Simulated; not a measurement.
**YPb3 under changes of volume**

One of the cells (27.891 Å³/atom); the others are scaled copies at fixed shape and fractional positions:

```xyz
4
Lattice="4.8140 0.0000 0.0000 0.0000 4.8140 0.0000 0.0000 0.0000 4.8140" Properties=species:S:1:pos:R:3 pbc="T T T"
Pb    2.4070    2.4070    0.0000
Pb    2.4070    0.0000    2.4070
Pb    0.0000    2.4070    2.4070
Y     0.0000    0.0000    0.0000
```

```yaml
Program: an electronic-structure code
Functional: PBE
Potentials_or_basis: built-in PAW
Cutoff: "420 eV (not typed: the program's choice for these potentials)"
k_mesh: 6 × 6 × 6
Occupations: fermi-dirac, width 0.05 eV
Spin: no spin polarisation
```

| volume (Å³/atom) | energy over the lowest point (meV/atom) | pressure (GPa) |
| --- | --- | --- |
| 26.217 | 64.32 | 7.3 |
| 26.775 | 41.85 | 5.7 |
| 27.333 | 24.77 | 4.2 |
| 27.891 | 12.54 | 2.9 |
| 28.448 | ? | ? |
| 29.006 | 0.59 | 0.7 |
| 29.564 | 0.00 | -0.3 |

Question: What does the run at 28.448 Å³/atom give?

Answer: Energy over the lowest point 4.63 meV/atom; pressure 1.7 GPa.

Worked out: A Birch-Murnaghan fit of order 3 (a polynomial in V^(-2/3)) to the other rows has its minimum at 29.38 Å³/atom with B0 = V·E''(V) = 49 GPa and B' = 4.8. It gives 4.64 meV/atom at 28.448 Å³/atom, against the run's 4.63, and -dE/dV = 1.7 GPa, against 1.7.

Energies are extrapolated to zero smearing.

Time and hardware: 7 timed runs behind this (PBE single point; inputs of 4 atoms) took 1.5 to 2.2 s of wall time each (median 1.8 s), on 2 threads of AMD EPYC 7B13 (Zen 3). Launch command: `dft run input.yaml --threads 2 --pin off --max-ram 5120MiB --backend cpu --events-out ev --progress --plain --runs-dir out`. The hosts were shared, so the times are rough. The program was a development build.
